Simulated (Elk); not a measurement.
Input of an Elk 11.2.3 (patched build) run:

The input elk.in:

```
tasks
  0
  33
  43
  53

xctype
  20

rgkmax
  8.0

gmaxvr
  14.0

lmaxapw
  9

lmaxo
  8

nrmtscf
  1.5

nempty
  8

epspot
  1e-06

epsengy
  1e-05

maxscl
  120

stype
  3

swidth
  0.001837466

tforce
  .true.

plot3d
  0 0 0
  1 0 0
  0 1 0
  0 0 1
  13 13 93

tshift
  .false.

sppath
  './'

avec
  6.35674362704 0.00000000000 0.00000000000
  -3.17837181355 5.50510146638 0.00000000000
  0.00000000000 0.00000000000 48.75438289562

atoms
  1
  'In.in'
  5
  0.0000000000 0.0000000000 0.2907009605   0.000 0.000 0.000
  0.3333333300 0.6666666600 0.3953504802   0.000 0.000 0.000
  0.0000000000 0.0000000000 0.5000000000   0.000 0.000 0.000
  0.6666666700 0.3333333400 0.6046495198   0.000 0.000 0.000
  0.0000000000 0.0000000000 0.7092990395   0.000 0.000 0.000

ngridk
  6 6 1
```

Contents of In.in:

```
 'In'                                       : spsymb
 'indium'                                   : spname
  -49.0000                                  : spzn
   209300.4102                              : spmass
  0.285714E-06    2.6000    54.7600    600    : rminsp, rmt, rmaxsp, nrmt
  16                                        : nstsp
   1   0   1   2.00000  T                   : nsp, lsp, ksp, occsp, spcore
   2   0   1   2.00000  T
   2   1   1   2.00000  T
   2   1   2   4.00000  T
   3   0   1   2.00000  T
   3   1   1   2.00000  T
   3   1   2   4.00000  T
   3   2   2   4.00000  T
   3   2   3   6.00000  T
   4   0   1   2.00000  T
   4   1   1   2.00000  F
   4   1   2   4.00000  F
   4   2   2   4.00000  F
   4   2   3   6.00000  F
   5   0   1   2.00000  F
   5   1   1   1.00000  F
   1                                        : apword
    0.1500   0  F                           : apwe0, apwdm, apwve
   0                                        : nlx
   5                                        : nlorb
   0   2                                    : lorbl, lorbord
    0.1500   0  F                           : lorbe0, lorbdm, lorbve
    0.1500   1  F
   1   2                                    : lorbl, lorbord
    0.1500   0  F                           : lorbe0, lorbdm, lorbve
    0.1500   1  F
   2   2                                    : lorbl, lorbord
    0.1500   0  F                           : lorbe0, lorbdm, lorbve
    0.1500   1  F
   1   2                                    : lorbl, lorbord
    0.1500   0  F                           : lorbe0, lorbdm, lorbve
   -2.7840   0  T
   2   2                                    : lorbl, lorbord
    0.1500   0  F                           : lorbe0, lorbdm, lorbve
   -0.6687   0  T
```

Potentials or basis: APW+lo.

Launch:

```bash
$ OMP_NUM_THREADS=8 elk
```

Problem. What does it give for the band gap on the k mesh?

Solution. None (metal or under the smearing width).

Problem. Predict the work function.

Solution. 3.99 eV.

Forces in eV/Å, atoms in the order of the input:
```
In   0.000  0.000 -0.075
In   0.000  0.000 -0.066
In   0.000  0.000  0.000
In   0.000  0.000  0.066
In   0.000  0.000  0.075
```

Caveat: levels beside a vacuum are less certain in this program; with lmaxo under 10 this program's forces and energies of distorted or low-symmetry cells aren't converged; forces at this basis size can be off by some per cent; some core charge leaks from the spheres.

The PBE single point behind this (5 atoms in its input) took 37 s on 8 threads of Arm Neoverse V2. The host was shared, so the time is rough.
